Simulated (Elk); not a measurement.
Mg: a sweep of one setting

```
Mg
1.0
    -1.77276    1.77276    1.77276
     1.77276   -1.77276    1.77276
     1.77276    1.77276   -1.77276
Mg
1
Cartesian
  0.0000 0.0000 0.0000
```

The cell is the one relaxed in the Materials Project (mp-110), not relaxed further here; entries there can be hypothetical.

Sphere radii of the base run: Mg 2.20 bohr.

Level of theory: DFT, PBE, all-electron APW+lo, Dirac cores, scalar-relativistic bands in Elk 11.2.3 with local patches.

The runs use a Γ-centred 11×11×11 k mesh, Fermi–Dirac smearing of 0.0544 eV, R·Kmax = 8 on the mean sphere radius, lmax = 10, no spin polarisation; Elk's stock basis has no local orbital for empty d or f shells, so empty levels can lie too high; no run of a second program bears this one out, and levels, gaps and moments can depend on Elk's basis and start. One setting is then changed at a time.

```csv
basis extension,free energy less the base's (meV/atom),Mg 1s below the Fermi level (eV),charge in the sphere of Mg (e),loops,basis size at Γ
as above (base),0.0,1255.66,10.479,14,146
nxlo = 1,-1.3,1255.67,10.478,14,151
nxoapwlo = 1 (LAPW in place of APW),?,1255.64,10.478,13,146
nxlo = 2 with conduction local orbitals,-1.4,1255.66,10.478,14,219
```

**Question.** Give the missing entry: row "nxoapwlo = 1 (LAPW in place of APW)", column "free energy less the base's (meV/atom)".

**Answer.** 0.4.

Run times: 4 timed runs behind this needed 7.6 to 21 s of wall time each, on one thread of Arm Neoverse N1 (where recorded). Launch command of the longest: `OMP_NUM_THREADS=1 elk`. Some hosts were shared, so the times are rough.
